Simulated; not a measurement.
Crystal: FeB2.

```xyz
3
Lattice="3.0450 0.0000 0.0000 -1.5225 2.6370 0.0000 0.0000 0.0000 3.0350" Properties=species:S:1:pos:R:3 pbc="T T T"
Fe    0.0000    0.0000    0.0000
B     1.5225    0.8790    1.5175
B     0.0000    1.7580    1.5175
```

| Quantity | Value |
| --- | --- |
| Program | unnamed code |
| Task | relaxation of cell and atoms |
| Functional | revPBE |
| Potentials or basis | built-in PAW |
| Cutoff | 420 eV (not typed: the program's choice for these potentials) |
| k mesh | 10 × 10 × 9 |
| Occupations | fermi-dirac, width 0.05 eV |
| Spin | collinear spin, ferromagnetic start |
| Starting moments | [3.0, 0.0, 0.0] μB |

At the start: volume 8.12 Å³/atom.

Problem. How do energy, volume and symmetry change on relaxing?

Solution. It ends after 12 steps and the volume is 7.38 Å³/atom (-9.1 %); space group P6/mmm (No. 191, to 0.05 Å); moment 0.82 μB per cell.

The path:
```
step  energy change (eV)  largest force (eV/Å)  volume (Å³)
   1              0.0000                0.0000        24.37
   2             -0.0175                0.0000        23.99
   3             -0.0240                0.0000        23.56
   4             -0.0282                0.0000        23.20
   5             -0.0401                0.0000        22.59
   6             -0.0490                0.0000        22.20
   7             -0.0509                0.0000        22.12
   8             -0.0509                0.0000        22.16
   9             -0.0509                0.0000        22.16
  10             -0.0484                0.0000        22.16
  11             -0.0484                0.0000        22.14
  12             -0.0484                0.0000        22.14
```

Final structure:
```
Fe B
1.0
     3.03000    0.00000    0.00000
    -1.51500    2.62406    0.00000
     0.00000    0.00000    2.78508
Fe B
1 2
Direct
  0.00000 0.00000 0.00000
  0.66667 0.33333 0.50000
  0.33333 0.66667 0.50000
```

Caveat: the plane-wave basis is chosen anew once the cell has moved, so the energies of steps on either side of that aren't comparable; a cell with one magnetic atom can't hold antiferromagnetic order, which such compounds often take; the PAW data sets come from PBE, with cores solved anew for the run's functional, which leaves a small shift of forces and pressure.

Timing: the revPBE cell relaxation behind this (3 atoms in its input) took 2.9 min (wall time) on 2 threads of Intel Xeon at 2.5 GHz (Skylake/Cascade Lake), with a peak memory of 0.37 GiB. The command was `dft run input.yaml --threads 2 --pin off --max-ram 5632MiB --backend cpu --events-out ev --progress --plain --runs-dir out`. The host was shared with other jobs. The program was a development build.
